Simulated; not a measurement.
Two states of FeClO

```xyz
6
Lattice="3.7056 0.0000 0.0000 0.0000 3.2609 0.0000 0.0000 0.0000 7.5594" Properties=species:S:1:pos:R:3 pbc="T T T"
Fe    0.0000    1.6305    0.7333
Fe    1.8528    0.0000    6.8262
O     0.0000    0.0000    6.9320
O     1.8528    1.6305    0.6274
Cl    0.0000    0.0000    2.3056
Cl    1.8528    1.6305    5.2538
```

Method: PBE; PAW, plane waves to 420 eV, 5×6×3 Γ-centred mesh, fermi-dirac occupations (width 0.1 eV), atoms fixed.

State A: Fe1 down, Fe2 down (collinear spin). State B: Fe1 down, Fe2 up (collinear spin).

Problem. Which state is lower, and how do they differ?

Solution. State B is lower by 5.6 meV an atom at zero smearing; in free energy at this smearing B lies -4.5 meV an atom from A. So small a gap isn't resolved on this mesh where a state is a metal.

```tsv
state	free energy (meV/atom)	largest moment in a small sphere (μB)	net moment (μB/cell)	gap on mesh (eV)	pressure (GPa)	largest force (eV/Å)
A	4.5	2.70	6.86	metal	8.9	1.21
B	0.0	2.81	0.00	metal	10.2	1.27
```

Origin: a database entry at a rescaled volume. Caveats: semilocal functionals often miss the gap of such magnets; the k mesh is coarse if the cell is a metal; atoms or cell far from equilibrium.

Timing: of two timed runs behind this (inputs of 6 atoms), the shorter needed 52 s of wall time and the longer 1.9 min, on one thread (processor not recorded). The program was a development build.
